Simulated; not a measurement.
ZrN, space group P-3m1: an equation of state with a fit, run with the program's Python interface.

Script `zrn.py`:
```python
# -*- coding: utf-8 -*-
import dft as az
import numpy as np
from scipy.optimize import curve_fit

vectors0 = np.array([
    [3.209022, 0.0, 0.0],
    [-1.604511, 2.779094, 0.0],
    [0.0, 0.0, 5.516919],
])
sites = [
    ("Zr", (2 / 3, 1 / 3, 0.74527)),
    ("Zr", (1 / 3, 2 / 3, 0.25473)),
    ("N", (0.0, 0.0, 0.0)),
    ("N", (0.0, 0.0, 0.5)),
]


def crystal_on(cell):
    crystal = az.Crystal(lattice=az.Lattice.of(cell))
    for symbol, position in sites:
        crystal = crystal.atom(symbol, position)
    return crystal

def vinet(v, e0, v0, b0, b1):
    eta = (v / v0) ** (1 / 3)
    return e0 + 2 * b0 * v0 / (b1 - 1) ** 2 * (2 - (5 + 3 * b1 * (eta - 1) - 3 * eta) * np.exp(-1.5 * (b1 - 1) * (eta - 1)))


def main():
    volumes, energies = [], []
    for scale in np.linspace(0.92, 1.08, 7):
        cell = vectors0 * scale ** (1 / 3)
        model = (
            crystal_on(cell).calculation()
            .functional("pbesol")
            .pseudopotentials("paw")
            .basis(420)
            .occupations("Methfessel-Paxton", width=0.1)
            .kpoints(8, 8, 4)
        )
        summary = model.run(threads=1).report
        volumes.append(abs(np.linalg.det(cell)) / len(sites))
        energies.append(summary["free_energy_ev"] / len(sites))
        print(f"V = {volumes[-1]:8.4f} A^3/atom  F = {energies[-1]:.5f} eV/atom")

    guess = (min(energies), volumes[int(np.argmin(energies))], 0.5, 4.5)
    (e0, v0, b0, b1), _ = curve_fit(vinet, np.array(volumes), np.array(energies), p0=guess, maxfev=20000)
    print(f"Vinet fit: V0 = {v0:.4f} A^3/atom, B0 = {160.21766 * b0:.1f} GPa, B1 = {b1:.2f}")
    print("largest residual", round(1000 * float(np.abs(vinet(np.array(volumes), e0, v0, b0, b1) - energies).max()), 3), "meV/atom")


if __name__ == "__main__":
    main()
```

From its runs, with one value withheld:

| V (Å³/atom) | F less the lowest row shown (meV/atom) |
| --- | --- |
| 11.316 | 15.36 |
| 11.644 | 0.00 |
| 11.972 | ? |
| 12.300 | 15.30 |
| 12.628 | 41.85 |
| 12.956 | 78.78 |
| 13.284 | 124.73 |

What is the missing energy at 11.972 Å³ an atom?

A third-order Birch-Murnaghan fit, E = E0 + (9 V0 B0 / 16) [(t - 1)³ B' + (t - 1)² (6 - 4t)] with t = (V0/V)^(2/3), through the 6 rows shown gives V0 = 11.791 Å³, B0 = 263.4 GPa, B' = 4.23 and E0 = -1.52 meV. At V = 11.972 Å³, t = 0.98988, and the fit interpolates to 0.71 meV. The run gave 0.68 meV, a miss of 0.03 meV.

Reading the output:
- The run is spin-unpolarised.
- Shape and fractional positions are held along the curve, so the bulk modulus is an upper value where they are free to relax.
- The mesh is modest for a metal, so energies can be off by several to tens of meV an atom and pressures by half a GPa or more; differences at equal mesh fare better.
- The structure comes from a database of computed cells and needn't be a stable or known phase.
- The whole script took 12 s on 1 thread of Arm Neoverse V2, with other jobs on the host, peak memory 0.43 GiB.
